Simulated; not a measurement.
Crystal: CuTe.

```xyz
4
Lattice="3.1550 0.0000 0.0000 0.0000 4.0920 0.0000 0.0000 0.0000 6.9560" Properties=species:S:1:pos:R:3 pbc="T T T"
Te    1.5775    2.0460    5.4166
Te    0.0000    0.0000    1.5394
Cu    1.5775    0.0000    3.8070
Cu    0.0000    2.0460    3.1490
```

Base run:

| Item | Value |
| --- | --- |
| Program | unnamed code |
| Functional | PBEsol |
| Potentials or basis | built-in PAW |
| Cutoff | 420 eV |
| Density cutoff | 1680 eV |
| k mesh | 8 × 7 × 4 |
| Occupations | fermi-dirac, width 0.05 eV |
| Spin | no spin polarisation |
| Hubbard terms | Cu d U = 8 eV |

Its results: band gap on the k mesh none (metal or under the smearing width); pressure -1.3 GPa; largest force 0.124 eV/Å.

Q: The run is repeated on the same cell with these changes: hubbard terms from Cu d U = 8 eV to Cu d U = 6 eV. What comes out?

A: Band gap on the k mesh none (metal or under the smearing width); pressure -1.7 GPa; largest force 0.126 eV/Å.

Caveats: this functional lacks dispersion, which binds the layers, so the pressure and a relaxed spacing across them are unreliable; U without spin polarisation on a metal has little footing; the PAW data sets come from PBE, with cores solved anew for the run's functional, which leaves a small shift of forces and pressure; the U is typed as a test and isn't derived for this compound; the density of states is complete only up to the lowest level of the last band computed.

Not every run made on this cell is shown here.

Run times: of two timed runs behind this (inputs of 4 atoms), the shorter needed 11 s of wall time and the longer 12 s, on 2 threads of Intel Xeon 6975P-C (Granite Rapids). Launch command: `dft run input.yaml --threads 2 --pin off --max-ram 5632MiB --backend cpu --events-out ev --progress --plain --runs-dir out`. The hosts were shared with other jobs. The program was a development build.
